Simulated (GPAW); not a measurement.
Crystal: AlAs.

```
As Al
1.0
     0.00000    2.83040    2.83040
     2.83040    0.00000    2.83040
     2.83040    2.83040    0.00000
As Al
1 1
Cartesian
  4.2456 4.2456 4.2456
  0.0000 0.0000 0.0000
```

| Quantity | Value |
| --- | --- |
| Program | GPAW 26.7.0 |
| Task | relaxation of cell and atoms |
| Functional | RPBE |
| Dispersion | D3(BJ) |
| Potentials or basis | the program's PAW data sets (release 1.2.1) made for this functional |
| Cutoff | 600 eV |
| Basis | pw |
| k mesh | 8 × 8 × 8 |
| Occupations | fermi-dirac, width 0.05 eV |
| Spin | no spin polarisation |

At the start: pressure -5.7 GPa; volume 22.67 Å³/atom.

Task: Where does the relaxation end?

Result: Over 4 steps the energy falls by 33.0 meV/atom and the volume is 20.95 Å³/atom (-7.6 %); space group F-43m (No. 216, to 0.05 Å).

The path:
```tsv
step	energy change (eV)	largest force (eV/Å)	pressure (GPa)	volume (Å³)
1	0.0000	0.0000	-5.71	45.35
2	-0.0252	0.0000	-4.63	44.57
3	-0.0657	0.0000	0.46	41.66
4	-0.0660	0.0000	-0.03	41.90
```

Final structure:
```yaml
crystal:
  lattice:
    - [0.00000, 2.75666, 2.75666]
    - [2.75666, 0.00000, 2.75666]
    - [2.75666, 2.75666, 0.00000]
  atoms:
    - { symbol: As, position: [0.75000, 0.75000, 0.75000] }
    - { symbol: Al, position: [0.00000, 0.00000, 0.00000] }
```

Caveat: the real-space grid changes only in steps as the cell moves.

Cost: the RPBE+D3(BJ) cell relaxation behind this (2 atoms in its input) needed 37 s (wall time) on one thread of Arm Neoverse V1. The host was shared, so the time is rough.
